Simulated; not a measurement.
TaAlO4: a fit and a missing row

TaAlO4, Cmmm, a = 6.379 Å, b = 6.497 Å, c = 2.987 Å. The structure is a Materials Project entry; whether it is the stable form wasn't checked. The program: r2SCAN, PAW, 500 eV, Γ-centred 6×6×10 mesh on 6 atoms, Gaussian smearing 0.02 eV; no spin polarisation. Shape and atoms are relaxed at each volume; pressure is positive in compression.

| V (Å³/atom) | P (GPa) |
| --- | --- |
| 9.697 | 16.79 |
| 10.007 | 7.65 |
| 10.316 | 0.02 |
| 10.626 | ? |
| 10.935 | -11.15 |

**Question.** Take V0 = 10.316 Å³/atom, count pressures from its P0 = 0.02 GPa, fit the third-order Birch–Murnaghan form to the other rows, and predict the missing pressure.

**Answer.** With the Eulerian strain f = ½[(V0/V)^(2/3) − 1] and y = (P − P0)/[3f(1 + 2f)^(5/2)], the form is the line y = B0 + 1.5 B0 (B0′ − 4) f. Rows (f, y): 0.02106, 239.4; 0.01024, 236.1; -0.01905, 215.4. Means f = 0.004083, y = 230.30; Σ(Δf)² = 0.0008613, ΣΔfΔy = 0.5349; the slope is their ratio. y = 227.8 + 621.0 f GPa, so B0 = 227.8 GPa and B0′ = 4 + 2 × (621.0)/(3 × 227.8) = 5.82. At V = 10.626, f = -0.00977, y = 221.73 and P = -6.17 GPa. The run gave -6.24 GPa, so the fit is 0.07 GPa too high, within the rms miss on the fitted rows (0.07 GPa).

Spin–orbit coupling is left out, which can shift energies with elements as heavy as these.

Wall times with 6 atoms in the input, where recorded: r2SCAN fixed-volume relaxation (4 runs), 97 s to 1.8 min each; r2SCAN cell relaxation, 1.8 min. They ran on one thread (processor not recorded). Each time covers all that its run computed. The program was a development build.
